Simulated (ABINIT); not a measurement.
Input of an ABINIT 10.8.3 (patched build) run:

File run.abi:

```
# Pseudopotentials
pp_dirpath "./"
pseudos "Sn.hgh, S.hgh"

# Structure
acell 3*1.0 Angstrom
rprim
     3.6390000000     0.0000000000     0.0000000000
    -1.8195000000     3.1514664444     0.0000000000
     0.0000000000     0.0000000000     5.8680000000
ntypat 2
znucl 50 16
natom 3
typat 1 2 2
xred
     0.0000000000     0.0000000000     0.0000000000
     0.6666666667     0.3333333333     0.7500000000
     0.3333333333     0.6666666667     0.2500000000

# Plane-wave basis
ecut 20.0

# k points
kptopt 1
ngkpt 6 6 4
nshiftk 1
shiftk 0.0 0.0 0.0

# Exchange and correlation
ixc 7

# Bands and occupations
nband 12
occopt 3
tsmear 0.00183747

# SCF cycle
nstep 100
tolvrs 1.0e-10

# Output
iomode 3
prtwf 0
prtden 0
prteig 0
prtebands 0
prtvol 2
```

Potentials or basis: HGH LDA.

Command:

```console
$ abinit run.abi > log 2>&1
```

Problem. Predict the band gap on the k mesh.

Solution. 1.22 eV, indirect (least direct gap 1.67 eV).

Problem. Estimate the largest force.

Solution. 0.093 eV/Å.

Forces on the atoms (eV/Å):
```
Sn   0.000  0.000  0.000
S    0.000  0.000  0.093
S    0.000  0.000 -0.093
```

Caveat: spin-orbit coupling is left out, which moves the levels of the heavy elements; HGH potentials are hard and often keep d shells in the core, so these values are rough. A k mesh can miss the band edges.

Cost: the LDA single point behind this (3 atoms in its input) took 14 s of wall time on one thread of Arm Neoverse V1. The host was shared with other jobs.
